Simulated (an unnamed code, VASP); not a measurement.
# One calculation of Ga3N, two programs

```
Ga N
1.0
     4.18174    0.00000    0.00000
     0.00000    4.18174    0.00000
     0.00000    0.00000    4.18174
Ga N
3 1
Direct
  0.00000 0.50000 0.50000
  0.50000 0.00000 0.50000
  0.50000 0.50000 0.00000
  0.00000 0.00000 0.00000
```

Alike in both runs: task single point; functional PBE; k mesh 10 × 10 × 10; occupations gaussian, width 0.1 eV; no spin polarisation.

|  | VASP | unnamed code |
| --- | --- | --- |
| version | VASP 6.6.1 | unnamed code |
| potentials or method | VASP PAW PBE potentials, release 64 (Ga_d, N) | scalar-relativistic, plane waves, PAW |
| plane-wave cutoff (eV) | 520 | 420 |
| valence electrons in the cell | 44 | 44 |

|  | VASP | unnamed code | unnamed code less VASP |
| --- | --- | --- | --- |
| gap on the k mesh at the Fermi level (eV) | none | none | - |
| pressure (GPa) | -8.0 | -8.1 | -0.05 |

A gap of «none» marks a metal or a gap that the smearing closes. The functional is the same, so the differences come from potentials, cutoffs and numerics.

Cost of the runs:

- unnamed code: 11 s of wall time on 1 thread (processor not recorded), started by `dft run input.yaml --threads 1 --pin off --max-ram 1331MiB --backend cpu --events-out ev --progress --plain --runs-dir out`.

Each time is that of a single run on a host shared with other jobs, which can slow it. A run may also have computed things that aren't shown. The unnamed code was a development build.
